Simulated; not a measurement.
# SCF convergence of BrCl against the mixing preconditioner

Method: DFT PBE, scalar-relativistic, plane waves, PAW.

```yaml
crystal:
  lattice:
    - [4.02554, -2.51507, 0.00000]
    - [4.02554, 2.51507, 0.00000]
    - [0.00000, 0.00000, 7.82112]
  atoms:
    - { symbol: Br, position: [0.99386, 0.00614, 0.37348] }
    - { symbol: Br, position: [0.00614, 0.99386, 0.87348] }
    - { symbol: Cl, position: [0.28251, 0.71749, 0.62652] }
    - { symbol: Cl, position: [0.71749, 0.28251, 0.12652] }
```

```
plane-wave cutoff : 420 eV
Γ-centred k-mesh  : 6×6×4
occupation rule   : Gaussian smearing, 0.02 eV
spin treatment    : unpolarised
```

Each run starts from superposed atomic densities and uses the program's default quasi-Newton mixer with a history of 8, at most 120 iterations and the default threshold on the density residual; only the mixing preconditioner differs.

```tsv
mixing preconditioner	iterations	converged	density residual (eV) at iterations 1, 3, 5
none	7	yes	1.2 0.073 4.7e-05
kerker	9	yes	1.2 0.0068 0.00014
ldos	8	yes	1.2 0.24 0.00039
resta	8	yes	1.2 0.006 8.6e-05
```

Timing: 4 timed runs behind this (PBE single point; inputs of 4 atoms) took 5.1 to 6 s of wall time each, on 2 threads (processor not recorded). The program was a development build.
